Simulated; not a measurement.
# YAu under compression and expansion

```
Y Au
1.0
     3.55900    0.00000    0.00000
     0.00000    3.55900    0.00000
     0.00000    0.00000    3.55900
Y Au
1 1
Direct
  0.50000 0.50000 0.50000
  0.00000 0.00000 0.00000
```

The geometry is COD entry 1510318, unchecked; take it as a test cell.

No spin–orbit coupling, which matters for the heavy atoms here.

Levels of theory: DFT, LDA, all-electron LAPW, scalar-relativistic; DFT, LDA, PAW with the program's default frozen-core files, scalar-relativistic.

For LAPW: a Γ-centred 10×10×10 k mesh, Fermi–Dirac smearing of 0.05 eV, basis error target 1 meV/atom, no spin polarisation. PAW takes a cutoff of 420 eV at this cell (files made with PBE, cores remade for this functional). The runs share mesh, smearing and spin set-up. Plane-wave (PAW) pressures include the program's estimate of the Pulay term.

The cell above is scaled evenly, with fractional coordinates and shape held.

| V/V(cell) | V (Å³/atom) | P, LAPW (GPa) | P, PAW (GPa) |
| --- | --- | --- | --- |
| 0.9400 | 21.188 | 2.92 | 2.92 |
| 0.9600 | 21.638 | 0.56 | 0.56 |
| 0.9800 | 22.089 | ? | ? |
| 0.9900 | 22.315 | -2.52 | -2.52 |
| 1.0000 | 22.540 | -3.44 | -3.44 |
| 1.0100 | 22.765 | -4.31 | -4.31 |
| 1.0200 | 22.991 | -5.13 | -5.13 |
| 1.0400 | 23.442 | -6.64 | -6.64 |
| 1.0600 | 23.892 | -7.98 | -7.98 |

Task: Fill in the row V/V(cell) = 0.9800.

Result: P, LAPW (GPa) = -1.55, P, PAW (GPa) = -1.55.

Task: What do Birch–Murnaghan fits to the pressures give?

Result: LAPW: V0 = 21.75 Å³/atom, B0 = 105 GPa, B0′ = 4.4; PAW: V0 = 21.75 Å³/atom, B0 = 105 GPa, B0′ = 4.4.

PAW's V0 lies 0.00 % from the all-electron value and its B0 0.0 %. Symmetry fixes shape and coordinates here, so this is the relaxed modulus.

Timing: 18 timed runs behind this (inputs of 2 atoms) needed 3.5 to 37 s of wall time each (median 16 s), on one thread of Arm Neoverse V2. Launch command: `dft run input.yaml --threads 1 --pin off --max-ram 3072MiB --backend cpu --events-out ev --progress --plain --runs-dir out`. The hosts were shared, and the program was a development build.
